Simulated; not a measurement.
NbSiAs: do energies and stresses tell the same story?

All numbers below come from DFT PBE, scalar-relativistic, plane waves, PAW.

Plane waves to 420 eV, a k mesh through Γ of 10×10×6 on the computed 6-atom cell and Gaussian smearing (0.10 eV); no spin polarisation.

Relaxed cell: P4/nmm, a = 3.511 Å, b = 3.511 Å, c = 7.954 Å, α = 90.00°, β = 90.00°, γ = 90.00°, 6 atoms in the primitive cell. Whether it is the stable form of this composition wasn't checked.

Energies at zero smearing and pressures from the stress tensor, at volumes with shape and atoms relaxed:
| V (Å³/atom) | E − E(first) (meV/atom) | P (GPa) |
| --- | --- | --- |
| 14.383 | 0.00 | 25.80 |
| 14.873 | -66.21 | 17.69 |
| 15.363 | -109.52 | 10.80 |
| 15.854 | -133.39 | 4.95 |
| 16.344 | -140.75 | -0.01 |
| 16.834 | -134.13 | -4.19 |
| 17.325 | -115.73 | -7.70 |
| 17.978 | -76.21 | -11.45 |

**Question.** Check P = −dE/dV between neighbouring volumes, and get the bulk modulus from the pressures alone.

**Answer.** With 1 eV/Å³ = 160.2 GPa:
| middle V (Å³/atom) | −ΔE/ΔV (GPa) | mean P (GPa) |
| --- | --- | --- |
| 14.628 | 21.634 | 21.744 |
| 15.118 | 14.153 | 14.245 |
| 15.608 | 7.800 | 7.878 |
| 16.099 | 2.405 | 2.474 |
| 16.589 | -2.163 | -2.097 |
| 17.079 | -6.012 | -5.944 |
| 17.651 | -9.685 | -9.572 |

The two differ by 0.11 GPa at most. The mean of two end pressures misses the average over a step by about ΔV² P″/12, up to 0.11 GPa here; with that taken off 0.03 GPa remains. The stress is the derivative of the free energy, not of the energy at zero smearing, and with free energies 0.01 GPa remains. Around V = 16.344 Å³/atom, the two neighbours give B = −V ΔP/ΔV = 16.344 × 9.14 / 0.981 = 152.4 GPa, against B0 = 151.1 GPa from the Birch–Murnaghan fit of the energies.

Wall time of the runs with 6 atoms in the input, where recorded: PBE fixed-volume relaxation (7 runs), 24 to 33 s each; PBE single point, 52 s; PBE cell relaxation, 1.9 min. They ran on one thread (processor not recorded). Launch command of the longest: `dft run input.yaml --threads 1 --pin off --max-ram 3072MiB --backend cpu --events-out ev --progress --plain --runs-dir out`. This isn't a like-for-like benchmark. The program was a development build.
